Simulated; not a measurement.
# SrClF under strains and displacements

These are results of an electronic-structure code, DFT PBEsol, scalar-relativistic, plane waves, PAW, not measurements.

Settings: cutoff 420 eV, Γ-centred mesh 6×6×4 on the computed 6-atom cell, Gaussian smearing of 0.02 eV; no spin polarisation.

Reference cell:

```xyz
6
Lattice="4.1259 0.0000 0.0000 0.0000 4.1259 0.0000 0.0000 0.0000 6.9579" Properties=species:S:1:pos:R:3 pbc="T T T"
Sr    2.0629    0.0000    1.4020
Sr    0.0000    2.0629    5.5559
Cl    2.0629    0.0000    4.4732
Cl    0.0000    2.0629    2.4847
F     0.0000    0.0000    0.0000
F     2.0629    2.0629    0.0000
```

Each variant moves atoms of this cell by the vectors given, if any (Å), and then applies a symmetric strain (tensor components, Cartesian axes). The reference cell isn't relaxed at this level. Energies are per atom at zero smearing, counted from the reference cell. Pressure is positive in compression.

1. strain (xx yy zz yz xz xy, %) 0.16 -3.83 0.86 0.71 -3.00 -2.80; moves: Sr1 (0.117, 0.058, 0.121); Sr2 (0.225, -0.157, -0.080); Cl3 (0.022, 0.135, -0.004); Cl4 (-0.100, -0.210, -0.190); F5 (0.073, 0.086, 0.016); F6 (-0.336, 0.088, 0.138)
2. strain (xx yy zz yz xz xy, %) -3.66 -3.09 -2.31 -0.28 1.00 -0.83; moves: Sr1 (0.013, -0.049, 0.125); Sr2 (0.028, -0.052, -0.054); Cl3 (-0.113, 0.055, -0.013); Cl4 (-0.068, 0.122, -0.007); F5 (0.012, -0.194, -0.076); F6 (0.129, 0.118, 0.025)
3. strain (xx yy zz yz xz xy, %) 0.33 0.33 -2.67 0.00 0.00 0.00; moves: Sr1 (0.000, 0.000, -0.429); Sr2 (0.000, 0.000, 0.429); Cl3 (0.000, 0.000, -0.062); Cl4 (0.000, 0.000, 0.062)
4. strain (xx yy zz yz xz xy, %) 1.03 1.03 10.04 0.00 0.00 0.00; moves: Sr1 (0.000, 0.000, 0.173); Sr2 (0.000, 0.000, -0.173); Cl3 (0.000, 0.000, 0.010); Cl4 (0.000, 0.000, -0.010)
5. strain (xx yy zz yz xz xy, %) 1.38 1.38 7.38 0.00 0.00 0.00; moves: Sr1 (0.000, 0.000, 0.164); Sr2 (0.000, 0.000, -0.164); Cl3 (0.000, 0.000, 0.201); Cl4 (0.000, 0.000, -0.201)
6. strain (xx yy zz yz xz xy, %) 1.75 -5.97 -2.53 0.00 0.00 -3.71; moves: Sr1 (-0.014, -0.014, 0.018); Sr2 (-0.014, -0.014, -0.018); Cl3 (0.005, -0.019, 0.010); Cl4 (0.005, -0.019, -0.010); F5 (0.008, 0.032, -0.021); F6 (0.008, 0.032, 0.021)
7. strain (xx yy zz yz xz xy, %) -0.96 -0.96 -2.46 0.00 0.00 0.00; moves: Sr1 (0.000, 0.000, -0.024); Sr2 (0.000, 0.000, 0.024); Cl3 (0.000, 0.000, 0.046); Cl4 (0.000, 0.000, -0.046)
8. strain (xx yy zz yz xz xy, %) 0.09 0.09 -2.91 0.00 0.00 0.00; moves: Sr1 (0.000, 0.000, -0.085); Sr2 (0.000, 0.000, 0.085); Cl3 (0.000, 0.000, -0.151); Cl4 (0.000, 0.000, 0.151)
9. strain (xx yy zz yz xz xy, %) 4.86 4.25 4.29 0.96 1.00 0.11; moves: Sr1 (0.009, -0.008, 0.018); Sr2 (-0.009, 0.008, -0.018); Cl3 (0.002, -0.024, 0.004); Cl4 (-0.002, 0.024, -0.004); F5 (-0.026, -0.017, -0.025); F6 (0.026, 0.017, 0.025)
10. strain (xx yy zz yz xz xy, %) -6.39 -0.72 -3.05 -0.71 -1.15 0.30; moves: Sr1 (-0.016, -0.056, 0.008); Sr2 (-0.013, 0.106, 0.042); Cl3 (0.086, 0.072, -0.029); Cl4 (-0.041, 0.041, -0.046); F5 (-0.019, -0.126, -0.045); F6 (0.004, -0.037, 0.071)
11. strain (xx yy zz yz xz xy, %) 4.42 4.42 -1.58 0.00 0.00 0.00; moves: Sr1 (0.000, 0.000, 0.112); Sr2 (0.000, 0.000, -0.112); Cl3 (0.000, 0.000, -0.235); Cl4 (0.000, 0.000, 0.235)
12. strain (xx yy zz yz xz xy, %) 0.29 0.29 -1.21 0.00 0.00 0.00; moves: Sr1 (0.000, 0.000, -0.048); Sr2 (0.000, 0.000, 0.048); Cl3 (0.000, 0.000, 0.092); Cl4 (0.000, 0.000, -0.092)

The reference cell has pressure -1.47 GPa, largest force 0.098 eV/Å and gap 5.74 eV.

| result | ΔE (meV/atom) | P (GPa) | largest force (eV/Å) | gap on mesh (eV) |
| --- | --- | --- | --- | --- |
| A | 78.3 | -6.42 | 0.55 | 5.23 |
| B | 182.9 | 5.08 | 2.30 | 5.53 |
| C | 73.6 | 5.08 | 1.36 | 5.38 |
| D | 144.0 | -5.67 | 1.89 | 5.08 |
| E | 31.1 | 1.21 | 0.84 | 5.59 |
| F | 146.2 | -6.57 | 1.83 | 5.19 |
| G | 4.5 | -0.44 | 0.27 | 5.82 |
| H | 1.3 | 1.41 | 0.25 | 5.76 |
| I | 63.4 | 6.80 | 1.58 | 5.55 |
| J | 110.3 | -3.02 | 1.61 | 5.33 |
| K | 31.6 | 3.38 | 0.29 | 5.57 |
| L | 266.2 | 7.48 | 3.66 | 5.13 |

Problem. Which variant gave which result?

Solution. A is 9, B is 1, C is 2, D is 5, E is 8, F is 4, G is 12, H is 7, I is 10, J is 11, K is 6, L is 3.

Run times: 13 timed runs behind this (PBEsol single point; inputs of 6 atoms) needed 5 to 20 s of wall time each (median 6.8 s), on one thread (processor not recorded). The program was a development build.
